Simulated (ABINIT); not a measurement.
# GaAs (P6_3mc) in ABINIT: notebook

One crystal, GaAs, is run at these levels: PBE; tasks: single point.

Everything below comes from runs of ABINIT 10.8.3 (patched build). Logs are shortened: lines on timing, memory, paths and dates and some standing lists are left out, and cuts for length are marked. The log counts tension as positive stress, the text compression.

## 1. Starting point

The structure is hexagonal, space group P6_3mc (No. 186). Conventional cell: a = 3.994 Å, b = 3.994 Å, c = 6.586 Å, α = 90.00°, β = 90.00°, γ = 120.00°. As (site symmetry 3m) has 4 Ga at 2.45 to 2.46 Å as nearest neighbours. Ga (site symmetry 3m) is surrounded by 4 As at 2.45 to 2.46 Å.

Measurements of this composition are mostly on another form, of space group No. 216.

## 2. Single point, PBE

Contents of run.abi:

```
pp_dirpath "./"
pseudos "As.upf, Ga.upf"

acell 3.9935904432 3.9935904432 6.58610919 Angstrom
rprim
     1.0000000000     0.0000000000     0.0000000000
    -0.5000000000     0.8660254038     0.0000000000
     0.0000000000     0.0000000000     1.0000000000
ntypat 2
znucl 33 31
natom 4
typat 1 1 2 2
xred
     0.6666666667     0.3333333333     0.8740159000
     0.3333333333     0.6666666667     0.3740159000
     0.6666666667     0.3333333333     0.4999841000
     0.3333333333     0.6666666667     0.9999841000

ecut 38.0

kptopt 1
ngkpt 6 6 3
nshiftk 1
shiftk 0.0 0.0 0.0

ixc 11

nband 34
occopt 3
tsmear 0.00183747

nstep 100
tolvrs 1.0e-10

iomode 3
prtwf 0
prtden 0
prteig 0
prtebands 0
```

Potentials or basis: PseudoDojo NC SR PBE v0.5 standard.

Run with:

```bash
> mpirun --bind-to none -np 4 abinit run.abi > log 2>&1
```

run.abo:

```text
.Version 10.8.3 of ABINIT
 Symmetries : space group P6_3 m c (#186); Bravais hP (primitive hexag.)
================================================================================
 Values of the parameters that define the memory need of the present run
     intxc =       0    ionmov =       0      iscf =       7    lmnmax =       6
     lnmax =       6     mgfft =      72  mpssoang =       3    mqgrid =    3454
     natom =       4  nloc_mem =       1    nspden =       1   nspinor =       1
    nsppol =       1      nsym =      12    n1xccc =    2501    ntypat =       2
    occopt =       3   xclevel =       2
       mpw =        6910          nfft =      145800          nkpt =          14
================================================================================
================================================================================

--------------------------------------------------------------------------------
------------- Echo of variables that govern the present computation ------------
--------------------------------------------------------------------------------
 -outvars: echo values of preprocessed input variables --------
            acell      7.5467921967E+00  7.5467921967E+00  1.2445942604E+01 Bohr
              amu      7.49215900E+01  6.97230000E+01
             ecut      3.80000000E+01 Hartree
              ixc          11
         kptrlatt        6    0    0      0    6    0      0    0    3
          kptrlen      3.73378278E+01
            natom           4
            nband          34
            ngfft          45      45      72
             nkpt          14
            nstep         100
             nsym          12
           ntypat           2
           occopt           3
           prtden           0
        prtebands           0
           prteig           0
            prtwf           0
            rprim      1.0000000000E+00  0.0000000000E+00  0.0000000000E+00
                      -5.0000000000E-01  8.6602540380E-01  0.0000000000E+00
                       0.0000000000E+00  0.0000000000E+00  1.0000000000E+00
          spgroup         186
           tolvrs      1.00000000E-10
           tsmear      1.83747000E-03 Hartree
            typat      1  1  2  2
           xangst      1.9967952216E+00  1.1528502587E+00  5.7563641512E+00
                      -1.0052244019E-16  2.3057005175E+00  2.4633095562E+00
                       1.9967952216E+00  1.1528502587E+00  3.2929498759E+00
                      -1.0052244019E-16  2.3057005175E+00  6.5860044709E+00
            xcart      3.7733960983E+00  2.1785712532E+00  1.0877951727E+01
                      -1.8995988146E-16  4.3571425064E+00  4.6549804245E+00
                       3.7733960983E+00  2.1785712532E+00  6.2227734117E+00
                      -1.8995988146E-16  4.3571425064E+00  1.2445744714E+01
             xred      6.6666666667E-01  3.3333333333E-01  8.7401590000E-01
                       3.3333333333E-01  6.6666666667E-01  3.7401590000E-01
                       6.6666666667E-01  3.3333333333E-01  4.9998410000E-01
                       3.3333333333E-01  6.6666666667E-01  9.9998410000E-01
            znucl       33.00000   31.00000

================================================================================

 chkinp: Checking input parameters for consistency.

================================================================================
== DATASET  1 ==================================================================

--- !DatasetInfo
iteration_state: {dtset: 1, }
dimensions: {natom: 4, nkpt: 14, mband: 34, nsppol: 1, nspinor: 1, nspden: 1, mpw: 6910, }
cutoff_energies: {ecut:  38.0, pawecutdg:  -1.0, }
electrons: {nelect:   5.60000000E+01, charge:   0.00000000E+00, occopt:   3.00000000E+00, tsmear:   1.83747000E-03, }
meta: {optdriver: 0, ionmov: 0, optcell: 0, iscf: 7, paral_kgb: 0, }
...

 Exchange-correlation functional for the present dataset will be:
  GGA: Perdew-Burke-Ernzerhof functional - ixc=11
  J.P.Perdew, K.Burke, M.Ernzerhof, PRL 77, 3865 (1996)

 Real(R)+Recip(G) space primitive vectors, cartesian coordinates (Bohr,Bohr^-1):
 R(1)=  7.5467922  0.0000000  0.0000000  G(1)=  0.1325066  0.0765027  0.0000000
 R(2)= -3.7733961  6.5357138  0.0000000  G(2)=  0.0000000  0.1530055  0.0000000
 R(3)=  0.0000000  0.0000000 12.4459426  G(3)=  0.0000000  0.0000000  0.0803475
 Unit cell volume ucvol=  6.1387961E+02 bohr^3
 Angles (23,13,12)=  9.00000000E+01  9.00000000E+01  1.20000000E+02 degrees

 getcut: wavevector=  0.0000  0.0000  0.0000  ngfft=  45  45  72
         ecut(hartree)=     38.000   => boxcut(ratio)=   2.08472

--- Pseudopotential description ------------------------------------------------
- pspini: atom type   1  psp file is ./As.upf
[... 57 lines left out ...]
- [  0.00000000E+00,  -6.48820755E-05,   0.00000000E+00, ]
- [  0.00000000E+00,   0.00000000E+00,  -5.95996735E-05, ]
pressure_GPa:   1.8571E+00
xred      :
- [  6.6667E-01,   3.3333E-01,   8.7402E-01, As]
- [  3.3333E-01,   6.6667E-01,   3.7402E-01, As]
- [  6.6667E-01,   3.3333E-01,   4.9998E-01, Ga]
- [  3.3333E-01,   6.6667E-01,   9.9998E-01, Ga]
cartesian_forces: # hartree/bohr
- [  8.56304025E-28,   3.29591573E-28,  -3.51942829E-04, ]
- [ -2.85434675E-28,  -3.29591573E-28,  -3.51942829E-04, ]
- [ -8.56304025E-28,  -6.59183146E-28,   3.51942829E-04, ]
- [  2.85434675E-28,   6.59183146E-28,   3.51942829E-04, ]
force_length_stats: {min:   3.51942829E-04, max:   3.51942829E-04, mean:   3.51942829E-04, }
...

 Integrated electronic density in atomic spheres:
 ------------------------------------------------
 Atom  Sphere_radius  Integrated_density
    1        2.00000         12.38034353
    2        2.00000         12.38034353
    3        2.00000         10.80304864
    4        2.00000         10.80304864
================================================================================

 ----iterations are completed or convergence reached----

 Mean square residual over all n,k,spin=   49.422E-08; max=  12.221E-05
 reduced coordinates (array xred) for    4 atoms
       0.666666666667      0.333333333333      0.874015900000
       0.333333333333      0.666666666667      0.374015900000
       0.666666666667      0.333333333333      0.499984100000
       0.333333333333      0.666666666667      0.999984100000
 rms dE/dt=  2.5291E-03; max dE/dt=  4.3285E-03; dE/dt below (all hartree)
    1      -0.000000000000      0.000000000000      0.004328508472
    2       0.000000000000      0.000000000000      0.004328508472
    3       0.000000000000      0.000000000000     -0.004432012035
    4      -0.000000000000     -0.000000000000     -0.004432012035

 cartesian coordinates (angstrom) at end:
    1      1.99679522160000     1.15285025872803     5.75636415119612
    2     -0.00000000000000     2.30570051745607     2.46330955619612
    3      1.99679522160000     1.15285025872803     3.29294987586388
    4     -0.00000000000000     2.30570051745607     6.58600447086388

 cartesian forces (hartree/bohr) at end:
    1      0.00000000000000     0.00000000000000    -0.00035194282932
    2     -0.00000000000000    -0.00000000000000    -0.00035194282932
    3     -0.00000000000000    -0.00000000000000     0.00035194282932
    4      0.00000000000000     0.00000000000000     0.00035194282932
 frms,max,avg= 2.0319429E-04 3.5194283E-04   0.000E+00  0.000E+00  4.158E-06 h/b

 cartesian forces (eV/Angstrom) at end:
    1      0.00000000000000     0.00000000000000    -0.01809762792927
    2     -0.00000000000000    -0.00000000000000    -0.01809762792927
    3     -0.00000000000000    -0.00000000000000     0.01809762792927
    4      0.00000000000000     0.00000000000000     0.01809762792927
 frms,max,avg= 1.0448670E-02 1.8097628E-02   0.000E+00  0.000E+00  2.138E-04 e/A
 length scales=  7.546792196691  7.546792196691 12.445942604424 bohr
              =  3.993590443200  3.993590443200  6.586109190000 angstroms
 Fermi (or HOMO) energy (hartree) =   0.15826   Average Vxc (hartree)=  -0.36511
 Eigenvalues (hartree) for nkpt=  14  k points:
 kpt#   1, nband= 34, wtk=  0.00926, kpt=  0.0000  0.0000  0.0000 (reduced coord)
  -1.14816   -1.14814   -1.14800   -1.14800   -1.14797   -1.14797   -1.14767   -1.14767
  -1.14766   -1.14766   -0.40175   -0.39894   -0.39884   -0.39884   -0.39838   -0.39838
  -0.39640   -0.39640   -0.39595   -0.39595   -0.32081   -0.25744   -0.09732    0.10327
   0.10327    0.14228    0.14902    0.14902    0.16620    0.17503    0.27734    0.27734
   0.29072    0.34722
      occupation numbers for kpt#   1
   2.00000    2.00000    2.00000    2.00000    2.00000    2.00000    2.00000    2.00000
   2.00000    2.00000    2.00000    2.00000    2.00000    2.00000    2.00000    2.00000
   2.00000    2.00000    2.00000    2.00000    2.00000    2.00000    2.00000    2.00000
   2.00000    1.99967    1.98698    1.98698    0.02624    0.00022    0.00000    0.00000
   0.00000    0.00000
 prteigrs : prtvol=0 or 1, do not print more k-points.

--- !EnergyTerms
iteration_state     : {dtset: 1, }
comment             : Components of total free energy in Hartree
kinetic             :  2.77806616052532E+02
hartree             :  1.15266361054282E+02
xc                  : -8.94362145104089E+01
Ewald energy        : -1.97643245618987E+02
psp_core            :  9.77966849126494E+00
local_psp           : -2.99941174474300E+02
non_local_psp       : -1.80957832858569E+02
internal            : -3.65125821864186E+02
'-kT*entropy'       : -5.16317155725402E-06
total_energy        : -3.65125827027358E+02
total_energy_eV     : -9.93557990762468E+03
band_energy         : -3.16801765165042E+01
...

 Cartesian components of stress tensor (hartree/bohr^3)
  sigma(1 1)= -6.48820749E-05  sigma(3 2)=  0.00000000E+00
  sigma(2 2)= -6.48820755E-05  sigma(3 1)=  0.00000000E+00
  sigma(3 3)= -5.95996735E-05  sigma(2 1)=  0.00000000E+00

-Cartesian components of stress tensor (GPa)         [Pressure=  1.8571E+00 GPa]
- sigma(1 1)= -1.90889655E+00  sigma(3 2)=  0.00000000E+00
- sigma(2 2)= -1.90889656E+00  sigma(3 1)=  0.00000000E+00
- sigma(3 3)= -1.75348293E+00  sigma(2 1)=  0.00000000E+00

== END DATASET(S) ==============================================================
================================================================================

 -outvars: echo values of variables after computation  --------
            acell      7.5467921967E+00  7.5467921967E+00  1.2445942604E+01 Bohr
           etotal     -3.6512582703E+02
            fcart      8.5630402523E-28  3.2959157298E-28 -3.5194282932E-04
                      -2.8543467508E-28 -3.2959157298E-28 -3.5194282932E-04
                      -8.5630402523E-28 -6.5918314595E-28  3.5194282932E-04
                       2.8543467508E-28  6.5918314595E-28  3.5194282932E-04
            rprim      1.0000000000E+00  0.0000000000E+00  0.0000000000E+00
                      -5.0000000000E-01  8.6602540380E-01  0.0000000000E+00
                       0.0000000000E+00  0.0000000000E+00  1.0000000000E+00
           strten     -6.4882074887E-05 -6.4882075458E-05 -5.9599673453E-05
                       0.0000000000E+00  0.0000000000E+00  0.0000000000E+00
           xangst      1.9967952216E+00  1.1528502587E+00  5.7563641512E+00
                      -1.0052244019E-16  2.3057005175E+00  2.4633095562E+00
                       1.9967952216E+00  1.1528502587E+00  3.2929498759E+00
                      -1.0052244019E-16  2.3057005175E+00  6.5860044709E+00
             xred      6.6666666667E-01  3.3333333333E-01  8.7401590000E-01
                       3.3333333333E-01  6.6666666667E-01  3.7401590000E-01
                       6.6666666667E-01  3.3333333333E-01  4.9998410000E-01
                       3.3333333333E-01  6.6666666667E-01  9.9998410000E-01
 Calculation completed.
```

It took 54 s on 4 MPI ranks of Arm Neoverse V1, shared host; peak memory 0.44 GiB.

What came out:

```yaml
Free_energy: -9935.5799 eV
Pressure: 1.9 GPa
Largest_force: 0.018 eV/Å
Band_gap_on_the_k_mesh: 0.47 eV, direct
Valence_electrons_inside_the_program's_atomic_spheres: As 12.38; Ga 10.80
```

Forces on the atoms (eV/Å):
```
As   0.000  0.000 -0.018
As   0.000  0.000 -0.018
Ga   0.000  0.000  0.018
Ga   0.000  0.000  0.018
```

Stress tensor (GPa, compression positive):
```
1.91 0.00 0.00
0.00 1.91 0.00
0.00 0.00 1.75
```

Levels at points of the mesh, in eV from the valence-band top:
| k point | band 25 | band 26 | band 27 | band 28 | band 29 | band 30 | band 31 | band 32 |
| --- | --- | --- | --- | --- | --- | --- | --- | --- |
| (0.00, 0.00, 0.00) | -1.25 | -0.18 | 0.00 | 0.00 | 0.47 | 0.71 | 3.49 | 3.49 |
| (0.50, 0.00, 0.00) | -4.11 | -2.72 | -2.41 | -1.22 | 1.33 | 2.29 | 3.79 | 4.56 |

## 3. Single point, PBE, spin-orbit coupling, no magnetisation

Contents of run.abi:

```
# Pseudopotentials
pp_dirpath "./"
pseudos "As.upf, Ga.upf"

# Structure
acell 3*1.0 Angstrom
rprim
     3.9935904432     0.0000000000     0.0000000000
    -1.9967952216     3.4585507761     0.0000000000
     0.0000000000     0.0000000000     6.5861091900
ntypat 2
znucl 33 31
natom 4
typat 1 1 2 2
xcart
     3.7733960962     2.1785712514    10.8779517194
    -0.0000000004     4.3571425035     4.6549804214
     3.7733960962     2.1785712514     6.2227734075
    -0.0000000004     4.3571425035    12.4457447055

# Plane-wave basis
ecut 38.0

# k points
kptopt 1
ngkpt 6 6 3
nshiftk 1
shiftk 0.0 0.0 0.0

# Exchange and correlation
ixc 11

# Bands and occupations
nband 68
occopt 3
tsmear 0.05 eV

# Spin
nspinor 2
nspden 1
so_psp 2*1

# SCF cycle
nstep 100
tolvrs 1.0e-10

# Output
iomode 3
prtwf 0
prteig 0
prtebands 0
enunit 1
prtden 1
prtvha 1
prtvclmb 1
prtpot 1
```

Potentials or basis: PseudoDojo NC FR PBE v0.4 standard.

Run with:

```bash
> mpirun --bind-to none -np 4 abinit run.abi > log 2>&1
```

It took 5.9 min on 4 MPI ranks of Arm Neoverse V1, shared host; peak memory 0.6 GiB.

Results (log left out):

| Property | Result |
| --- | --- |
| Free energy | -9933.5738 eV |
| Pressure | 1.9 GPa |
| Largest force | 0.019 eV/Å |
| Band gap on the k mesh | 0.36 eV, direct |
| Valence electrons inside the program's atomic spheres | As 12.38; Ga 10.80 |

Forces in eV/Å, atoms in the order of the input:
```
As   0.000  0.000 -0.019
As   0.000  0.000 -0.019
Ga   0.000  0.000  0.019
Ga   0.000  0.000  0.019
```

Stress tensor (GPa, compression positive):
```
1.94 0.00 0.00
0.00 1.94 0.00
0.00 0.00 1.79
```

Levels at points of the mesh, in eV from the valence-band top:
```
           k point  band 53  band 54  band 55  band 56  band 57  band 58  band 59  band 60
(0.00, 0.00, 0.00)    -0.10    -0.10     0.00     0.00     0.36     0.36     0.60     0.60
(0.50, 0.00, 0.00)    -2.53    -2.53    -1.33    -1.33     1.21     1.21     2.18     2.18
```
